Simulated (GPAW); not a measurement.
# HgSe (F-43m) in GPAW: further runs, part 2 of 2

GPAW 26.7.0. Earlier steps stand in the parts before.

### Step 4. Band structure, PBEint, spin-orbit coupling, no magnetisation

run.py reads:

```python
import numpy as np
import spglib
from ase import Atoms
from ase.dft.bandgap import bandgap
from ase.io import read, write
from ase.units import GPa
from gpaw import GPAW, PW, setup_paths
from gpaw.spinorbit import soc_eigenstates

setup_paths.insert(0, '.')

atoms = read('HgSe.cif')
cell, positions, numbers = spglib.find_primitive(
    (atoms.cell[:], atoms.get_scaled_positions(), atoms.numbers), symprec=1e-4)
atoms = Atoms(numbers, cell=cell, scaled_positions=positions, pbc=True)

calc = GPAW(mode=PW(600),
            xc='GGA_X_PBEINT+GGA_C_PBEINT',
            kpts={'size': (6, 6, 6), 'gamma': True},
            occupations={'name': 'fermi-dirac', 'width': 0.05},
            nbands=18,
            convergence={'density': 1e-05, 'energy': 1e-05},
            maxiter=150,
            txt='gpaw.txt')
atoms.calc = calc
energy = atoms.get_potential_energy()
forces = atoms.get_forces()
stress = atoms.get_stress()
calc.write('gs.gpw')
write('result.traj', atoms)
print(f'Energy: {energy:.6f} eV')
print('Forces (eV/A):')
print(forces.round(4))
print('Stress (GPa):', (stress / GPa).round(3))
print('Fermi level:', round(calc.get_fermi_level(), 4), 'eV')
print(f'Gap: {bandgap(calc)[0]:.4f} eV, direct: {bandgap(calc, direct=True)[0]:.4f} eV')

path = atoms.cell.bandpath('GXWKGLUWLK,UX', npoints=100, eps=1e-4)
bs_calc = calc.fixed_density(kpts=path, symmetry='off', nbands=30,
                             convergence={'bands': 'CBM+6.0', 'eigenstates': 1e-6}, txt='bands.txt')
bs = bs_calc.band_structure()
bs.write('bs.json')
print(f'Gap on the path: {bandgap(bs_calc)[0]:.4f} eV')

soc = soc_eigenstates(bs_calc, theta=54.7, phi=45)
np.savetxt('soc_bands.dat', soc.eigenvalues(), fmt='%.4f')
mesh = soc_eigenstates('gs.gpw', theta=54.7, phi=45)
np.savetxt('soc_mesh.dat', mesh.eigenvalues(), fmt='%.4f')
print('Fermi level with spin-orbit coupling:', round(mesh.fermi_level, 4), 'eV')
```

HgSe.cif reads:

```cif
data_HgSe
_cell_length_a 6.07800000
_cell_length_b 6.07800000
_cell_length_c 6.07800000
_cell_angle_alpha 90.00000000
_cell_angle_beta 90.00000000
_cell_angle_gamma 90.00000000
_space_group_name_H-M_alt 'F-43m'
_space_group_name_Hall 'F -4 2 3'
_space_group_IT_number 216
loop_
_space_group_symop_operation_xyz
'x,y,z'
'y,-x,-z'
'-x,-y,z'
'-y,x,-z'
'x,-y,-z'
'y,x,z'
'-x,y,-z'
'-y,-x,z'
'z,x,y'
'-z,y,-x'
'z,-x,-y'
'-z,-y,x'
'-z,x,-y'
'z,y,x'
'-z,-x,y'
'z,-y,-x'
'y,z,x'
'-x,-z,y'
'-y,z,-x'
'x,-z,-y'
'-y,-z,x'
'x,z,y'
'y,-z,-x'
'-x,z,-y'
'x,y+1/2,z+1/2'
'y,-x+1/2,-z+1/2'
'-x,-y+1/2,z+1/2'
'-y,x+1/2,-z+1/2'
'x,-y+1/2,-z+1/2'
'y,x+1/2,z+1/2'
'-x,y+1/2,-z+1/2'
'-y,-x+1/2,z+1/2'
'z,x+1/2,y+1/2'
'-z,y+1/2,-x+1/2'
'z,-x+1/2,-y+1/2'
'-z,-y+1/2,x+1/2'
'-z,x+1/2,-y+1/2'
'z,y+1/2,x+1/2'
'-z,-x+1/2,y+1/2'
'z,-y+1/2,-x+1/2'
'y,z+1/2,x+1/2'
'-x,-z+1/2,y+1/2'
'-y,z+1/2,-x+1/2'
'x,-z+1/2,-y+1/2'
'-y,-z+1/2,x+1/2'
'x,z+1/2,y+1/2'
'y,-z+1/2,-x+1/2'
'-x,z+1/2,-y+1/2'
'x+1/2,y,z+1/2'
'y+1/2,-x,-z+1/2'
'-x+1/2,-y,z+1/2'
'-y+1/2,x,-z+1/2'
'x+1/2,-y,-z+1/2'
'y+1/2,x,z+1/2'
'-x+1/2,y,-z+1/2'
'-y+1/2,-x,z+1/2'
'z+1/2,x,y+1/2'
'-z+1/2,y,-x+1/2'
'z+1/2,-x,-y+1/2'
'-z+1/2,-y,x+1/2'
'-z+1/2,x,-y+1/2'
'z+1/2,y,x+1/2'
'-z+1/2,-x,y+1/2'
'z+1/2,-y,-x+1/2'
'y+1/2,z,x+1/2'
'-x+1/2,-z,y+1/2'
'-y+1/2,z,-x+1/2'
'x+1/2,-z,-y+1/2'
'-y+1/2,-z,x+1/2'
'x+1/2,z,y+1/2'
'y+1/2,-z,-x+1/2'
'-x+1/2,z,-y+1/2'
'x+1/2,y+1/2,z'
'y+1/2,-x+1/2,-z'
'-x+1/2,-y+1/2,z'
'-y+1/2,x+1/2,-z'
'x+1/2,-y+1/2,-z'
'y+1/2,x+1/2,z'
'-x+1/2,y+1/2,-z'
'-y+1/2,-x+1/2,z'
'z+1/2,x+1/2,y'
'-z+1/2,y+1/2,-x'
'z+1/2,-x+1/2,-y'
'-z+1/2,-y+1/2,x'
'-z+1/2,x+1/2,-y'
'z+1/2,y+1/2,x'
'-z+1/2,-x+1/2,y'
'z+1/2,-y+1/2,-x'
'y+1/2,z+1/2,x'
'-x+1/2,-z+1/2,y'
'-y+1/2,z+1/2,-x'
'x+1/2,-z+1/2,-y'
'-y+1/2,-z+1/2,x'
'x+1/2,z+1/2,y'
'y+1/2,-z+1/2,-x'
'-x+1/2,z+1/2,-y'
loop_
_atom_site_label
_atom_site_type_symbol
_atom_site_symmetry_multiplicity
_atom_site_Wyckoff_symbol
_atom_site_fract_x
_atom_site_fract_y
_atom_site_fract_z
_atom_site_occupancy
Hg1 Hg 4 a 0.0000000000 0.0000000000 0.0000000000 1
Se1 Se 4 c 0.2500000000 0.2500000000 0.2500000000 1
```

Potentials or basis: PAW data sets generated in the run's folder for this functional, pw.

Launch:

```sh
gpaw-setup -f GGA_X_PBEINT+GGA_C_PBEINT Hg Se
OMP_NUM_THREADS=1 python run.py
```

Results (log left out):

| Property | Result |
| --- | --- |
| Free energy | -5.2116 eV |
| Pressure | 2.9 GPa |
| Band gap along the path | none (metal or under the smearing width) |

Levels at the corners of the path, in eV from the Fermi level:
```
point  band 21  band 22  band 23  band 24  band 25  band 26  band 27  band 28
    Γ    -0.25    -0.25    -0.01    -0.01    -0.01    -0.01     4.38     4.38
    X    -2.46    -2.46    -2.40    -2.40     2.74     2.74     2.87     2.87
    W    -3.05    -2.71    -2.60    -2.44     3.50     3.70     4.93     5.03
    K    -3.13    -2.90    -2.04    -1.95     2.83     2.91     4.36     4.37
    Γ    -0.25    -0.25    -0.01    -0.01    -0.01    -0.01     4.38     4.38
    L    -1.19    -1.19    -0.97    -0.97     1.06     1.06     5.79     5.79
    U    -3.13    -2.90    -2.04    -1.95     2.83     2.91     4.36     4.37
    W    -3.05    -2.71    -2.60    -2.44     3.50     3.70     4.93     5.03
    L    -1.19    -1.19    -0.97    -0.97     1.06     1.06     5.79     5.79
    K    -3.13    -2.90    -2.04    -1.95     2.83     2.91     4.36     4.37
    U    -3.13    -2.90    -2.04    -1.95     2.83     2.91     4.36     4.37
    X    -2.46    -2.46    -2.40    -2.40     2.74     2.74     2.87     2.87
```

Caveat: spin-orbit coupling was added after a scalar SCF, so levels and gaps hold it while energy, forces, pressure and moments don't; this program's spin-orbit splittings come out too wide for heavy elements.

### Step 5. Equation of state, optB88-vdW

run.py reads:

```python
from ase import Atoms
from ase.eos import EquationOfState
from ase.io import Trajectory
from ase.units import GPa
from gpaw import GPAW, PW

atoms = Atoms(['Hg', 'Se'],
              cell=[[0.0, 3.039, 3.039],
                    [3.039, 0.0, 3.039],
                    [3.039, 3.039, 0.0]],
              scaled_positions=[[0.0, 0.0, 0.0],
                                [0.75, 0.75, 0.75]],
              pbc=True)

traj = Trajectory('eos.traj', 'w')
volumes, energies = [], []
for x in [0.94, 0.96, 0.98, 1.0, 1.02, 1.04, 1.06]:
    a = atoms.copy()
    a.set_cell(atoms.cell * x**(1 / 3), scale_atoms=True)
    calc = GPAW(mode=PW(600),
                xc={'name': 'optB88-vdW', 'backend': 'libvdwxc'},
                kpts={'size': (6, 6, 6), 'gamma': True},
                occupations={'name': 'fermi-dirac', 'width': 0.05},
                nbands=18,
                convergence={'density': 1e-05, 'energy': 1e-05},
                maxiter=150,
                legacy_gpaw=True,
                txt=f'eos-{x:.2f}.txt')
    a.calc = calc
    energies.append(a.get_potential_energy(force_consistent=True))
    volumes.append(a.get_volume())
    calc.write(f'eos-{x:.2f}.gpw')
    traj.write(a)
    print(f'{x:.2f} {volumes[-1]:10.4f} A^3 {energies[-1]:14.6f} eV', flush=True)

v0, e0, B = EquationOfState(volumes, energies, eos='birchmurnaghan').fit()
print(f'V0 = {v0:.4f} A^3, E0 = {e0:.6f} eV, B0 = {B / GPa:.2f} GPa')
```

Potentials or basis: GPAW PAW data sets (gpaw-data 1.2.1), pw.

Launch:

```sh
OMP_NUM_THREADS=1 python run.py
```

What it wrote:

```text
___ ___ ___ _ _ _
 |   |   |_  | | | |
 | | | | | . | | | |
 |__ |  _|___|_____|  26.7.0
 |___|_|

Input parameters:
  convergence: {density: 1e-05,
                energy: 1e-05}
  kpts: {gamma: True,
         size: (6, 6, 6)}
  maxiter: 150
  mode: {ecut: 600.0,
         name: pw}
  nbands: 18
  occupations: {name: fermi-dirac,
                width: 0.05}
  xc: {backend: libvdwxc,
       name: optB88-vdW}

System changes: positions, numbers, cell, pbc, initial_charges, initial_magmoms

Initialize ...

species:
  Hg:
    name:    Mercury
    Z:       80.0
    valence: 18
    core:    62
    charge:  0.0  # [|e|]
    compensation charges:
      type: gauss
      rc: 0.41  # [Å]
      lmax: 2
    cutoffs:
      filter: 2.17  # [Å]
      core: 2.06  # [Å]
    projectors
    | kind |    occ | energy [eV] | rcut [Å] |
    |------|--------|-------------|----------|
    |   6s |  2.000 |      -6.783 |    1.307 |
    |   5p |  6.000 |     -66.572 |    1.291 |
    |   6p |  0.000 |      -1.056 |    1.291 |
    |   5d | 10.000 |      -9.891 |    1.302 |
    |    s |        |      20.429 |    1.307 |
    |    d |        |      17.320 |    1.302 |

    Using partial waves for Hg as LCAO basis

  Se:
    name:    Selenium
    Z:       34.0
    valence: 6
    core:    28
    charge:  0.0  # [|e|]
    compensation charges:
      type: gauss
      rc: 0.27  # [Å]
      lmax: 2
    cutoffs:
      filter: 1.77  # [Å]
      core: 2.67  # [Å]
    projectors
    | kind |    occ | energy [eV] | rcut [Å] |
    |------|--------|-------------|----------|
    |   4s |  2.000 |     -17.277 |    0.847 |
    |   4p |  4.000 |      -6.512 |    1.005 |
    |    s |        |       9.935 |    0.847 |
    |    p |        |      20.699 |    1.005 |
    |    d |        |       0.000 |    0.847 |

    Using partial waves for Se as LCAO basis

Reference energy: -599259.310858  # eV

Spin-paired calculation

Convergence criteria:
 Maximum [total energy] change in last 3 cyles: 1e-05 eV / valence electron
 Maximum integral of absolute [dens]ity change: 1e-05 electrons / valence electron
 Maximum integral of absolute [eigenst]ate change: 4e-08 eV^2 / valence electron
 Maximum number of scf [iter]ations: 150
 (Square brackets indicate name in SCF output, whereas a 'c' in
 the SCF output indicates the quantity has converged.)

Symmetries present (total): 24

  ( 1  0  0)  ( 1  0  0)  ( 1  0 -1)  ( 1  0 -1)  ( 1 -1  0)  ( 1 -1  0)
  ( 0  1  0)  ( 0  0  1)  ( 0  1 -1)  ( 0  0 -1)  ( 0 -1  1)  ( 0 -1  0)
  ( 0  0  1)  ( 0  1  0)  ( 0  0 -1)  ( 0  1 -1)  ( 0 -1  0)  ( 0 -1  1)

  ( 0  1  0)  ( 0  1  0)  ( 0  1 -1)  ( 0  1 -1)  ( 0  0  1)  ( 0  0  1)
  ( 1  0  0)  ( 0  0  1)  ( 1  0 -1)  ( 0  0 -1)  ( 1  0  0)  ( 0  1  0)
  ( 0  0  1)  ( 1  0  0)  ( 0  0 -1)  ( 1  0 -1)  ( 0  1  0)  ( 1  0  0)
[... 5 lines left out ...]
  (-1  1  0)  (-1  1  0)  (-1  0  1)  (-1  0  1)  (-1  0  0)  (-1  0  0)
  (-1  0  1)  (-1  0  0)  (-1  1  0)  (-1  0  0)  (-1  1  0)  (-1  0  1)
  (-1  0  0)  (-1  0  1)  (-1  0  0)  (-1  1  0)  (-1  0  1)  (-1  1  0)

216 k-points: 6 x 6 x 6 Monkhorst-Pack grid + [1/12,1/12,1/12]
16 k-points in the irreducible part of the Brillouin zone
       k-points in crystal coordinates                weights
   0:     0.00000000    0.00000000    0.00000000          1/216
   1:     0.16666667    0.16666667    0.00000000          6/216
   2:     0.16666667    0.16666667    0.16666667          8/216
   3:     0.33333333    0.16666667    0.16666667         12/216
   4:     0.33333333    0.33333333   -0.33333333         12/216
   5:     0.33333333    0.33333333    0.00000000          6/216
   6:     0.33333333    0.33333333    0.16666667         24/216
   7:     0.33333333    0.33333333    0.33333333          8/216
   8:     0.50000000    0.33333333   -0.33333333         24/216
   9:     0.50000000    0.33333333   -0.16666667         12/216
          ...
  15:     0.50000000    0.50000000    0.50000000          4/216

Wave functions: Plane wave expansion
  Cutoff energy: 600.000 eV
  Number of coefficients (min, max): 1748, 1807
  Pulay-stress correction: 0.000000 eV/Ang^3 (de/decut=0.000000)
  Using FFTW library
  ScaLapack parameters: grid=1x1, blocksize=None
  Wavefunction extrapolation:
    Improved wavefunction reuse through dual PAW basis

Occupation numbers: Fermi-Dirac:
  width: 0.0500  # eV

Eigensolver
   Davidson(niter=2)

Densities:
  Coarse grid: 24*24*24 grid
  Fine grid: 48*48*48 grid
  Total Charge: 0.000000

Density mixing:
  Method: separate
  Backend: msr1
  Linear mixing parameter: 0.05
  old densities: 10
  Width of damping distribution: 1.1
  Damping of long wavelength oscillations: 20

Hamiltonian:
  XC and Coulomb potentials evaluated on a 48*48*48 grid
  Using the optB88 Exchange-Correlation functional
  External potential:
    NoExternalPotential

XC parameters: optB88 with libvdwxc
  Mode: serial
  Semilocal: GGA_X_OPTB88_VDW+LDA_C_PW with 2 nearest neighbor stencil
  Corresponding non-local functional: vdW-DF
  Local blocksize: 48 x 48 x 48
  PAW datasets: PBE

Number of atoms: 2
Number of atomic orbitals: 16
Number of bands in calculation: 18
Number of valence electrons: 24
Bands to converge: occupied

... initialized

Initializing position-dependent things.

Density initialized from atomic densities
Creating initial wave functions:
  16 bands from LCAO basis set
  2 bands from random numbers

                     Se

       Hg

Atomic positions and initial magnetic moments

Positions:
   0 Hg     0.000000    0.000000    0.000000    ( 0.0000,  0.0000,  0.0000)
   1 Se     4.465443    4.465443    4.465443    ( 0.0000,  0.0000,  0.0000)

Unit cell:
           periodic     x           y           z      points  spacing
  1. axis:    yes    0.000000    2.976962    2.976962    24     0.1432
  2. axis:    yes    2.976962    0.000000    2.976962    24     0.1432
  3. axis:    yes    2.976962    2.976962    0.000000    24     0.1432

  Lengths:   4.210060   4.210060   4.210060
  Angles:   60.000000  60.000000  60.000000

Effective grid spacing dv^(1/3) = 0.1563

iter:   1   -83.383354
iter:   2   -83.338349   -1.34  -1.33
iter:   3   -83.229614   -1.43  -1.37
iter:   4   -83.222486   -2.28  -2.00
iter:   5   -83.224315   -3.07  -2.38
iter:   6   -83.224243   -4.25  -3.02
iter:   7   -83.224212c  -4.91  -3.51
iter:   8   -83.224206c  -6.07  -3.68
iter:   9   -83.224206c  -6.92  -4.56
iter:  10   -83.224206c  -7.55c -4.87
iter:  11   -83.224206c  -8.24c -5.58c

Converged after 11 iterations.

Dipole moment: (3.472504, 3.472504, 3.472504) |e|*Ang

Energy contributions relative to reference atoms: (reference = -599259.310858)

Kinetic:        +53.715884
Potential:      -45.814624
External:        +0.000000
XC:             -88.679113
Entropy (-ST):   -0.000949
Local:           -2.445878
SIC:             +0.000000
--------------------------
Free energy:    -83.224681
Extrapolated:   -83.224206

Non-local optB88 correlation energy: 1.740889
Semilocal GGA_X_OPTB88_VDW+LDA_C_PW energy: -147.224453
(Not including atomic contributions)
Showing only first 2 kpts
 Kpt  Band  Eigenvalues  Occupancy
  0    10      5.13071    1.34664
  0    11      5.13071    1.34663
  0    12      5.13071    1.34663
  0    13     10.59203    0.00000

  1    10      4.36725    2.00000
  1    11      4.36725    2.00000
  1    12      6.75901    0.00000
  1    13      9.27315    0.00000

Fermi level: 5.16687

No gap
No difference between direct/indirect transitions
Writing to eos-0.94.gpw (mode='')
```

eos-0.96.txt:

```text

   4:     0.33333333    0.33333333   -0.33333333         12/216
   5:     0.33333333    0.33333333    0.00000000          6/216
   6:     0.33333333    0.33333333    0.16666667         24/216
   7:     0.33333333    0.33333333    0.33333333          8/216
   8:     0.50000000    0.33333333   -0.33333333         24/216
   9:     0.50000000    0.33333333   -0.16666667         12/216
          ...
  15:     0.50000000    0.50000000    0.50000000          4/216

Wave functions: Plane wave expansion
[... 107 lines left out ...]
(Not including atomic contributions)
Showing only first 2 kpts
 Kpt  Band  Eigenvalues  Occupancy
  0    10      4.85111    1.35030
  0    11      4.85111    1.35030
  0    12      4.85111    1.35030
  0    13     10.34153    0.00000

  1    10      4.11927    2.00000
  1    11      4.11927    2.00000
  1    12      6.44654    0.00000
  1    13      9.03684    0.00000

Fermi level: 4.88769

No gap
No difference between direct/indirect transitions
Writing to eos-0.96.gpw (mode='')
```

Results:

| Quantity | Value |
| --- | --- |
| Equilibrium volume | 31.20 Å³/atom (rough: see the caveat) |
| Bulk modulus | 41 GPa (rough) |

Energy against volume, from the lowest point:
| volume (Å³/atom) | energy (meV/atom) |
| --- | --- |
| 26.383 | 125.47 |
| 26.944 | 91.30 |
| 27.505 | 63.14 |
| 28.067 | 40.58 |
| 28.628 | 22.93 |
| 29.189 | 9.47 |
| 29.751 | 0.00 |

Caveat: the minimum lies near or beyond the end of the volumes run; the PAW data sets were made with another functional, which shifts forces and pressure a little. Spin-orbit coupling is left out, which matters for the levels of Hg.
